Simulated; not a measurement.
A relaxed cell of Sr2ZrO4 is given with its symmetry left out. It was relaxed at this level from a Materials Project cell.

All numbers below come from DFT PBE, scalar-relativistic, plane waves, PAW. Cutoff 420 eV, Γ-centred mesh, Gaussian smearing, no spin polarisation.

```
Sr Zr O
1.0
    -2.07498    2.07498    6.40320
     2.07498   -2.07498    6.40320
     2.07498    2.07498   -6.40320
Sr Zr O
2 1 4
Direct
  0.35260 0.35260 0.00000
  0.64740 0.64740 0.00000
  0.00000 0.00000 0.00000
  0.16540 0.16540 0.00000
  0.83460 0.83460 0.00000
  0.50000 0.00000 0.50000
  0.00000 0.50000 0.50000
```

Formation energies are uncorrected and refer to the elements' standard structures at the same level (O₂ as a molecule).

Question: Find its symmetry and describe it.

Answer: I4/mmm (No. 139). Conventional cell: a = 4.150 Å, c = 12.806 Å. Sr has 1 O at 2.40 Å, 8 O at 2.81–2.94 Å and 4 Zr at 3.49 Å; Zr has 6 O at 2.07–2.12 Å and 8 Sr at 3.49 Å; O on a site of symmetry 4mm is surrounded by 1 Zr at 2.12 Å, 1 Sr at 2.40 Å and 4 Sr at 2.94 Å; O on a site of symmetry mmm is surrounded by 2 Zr at 2.07 Å and 4 Sr at 2.81 Å.

Question: How far does it lie from the elements in energy?

Answer: −3.096 eV/atom. Whether it is stable depends on the other phases of the system, which aren't compared here.

Question: Is it a metal?

Answer: No, the gap on the 8×8×8 mesh is 3.21 eV.

The last run used an 8×8×8 mesh for its 7-atom cell and Gaussian smearing of 0.02 eV. Kohn–Sham gaps at this level usually fall short of measured ones. A structure relaxed within its symmetry needn't be a true minimum.

Wall time of the runs with 7 atoms in the input, where recorded: PBE single point, 7.6 s; PBE cell relaxation, 2 min. They ran on one thread of Arm Neoverse V1. Launch command: `dft run input.yaml --threads 1 --pin off --max-ram 2560MiB --backend cpu --events-out ev --progress --plain --runs-dir out`. The times give a sense of scale, and aren't a controlled comparison. The hosts were shared, and the program was a development build.
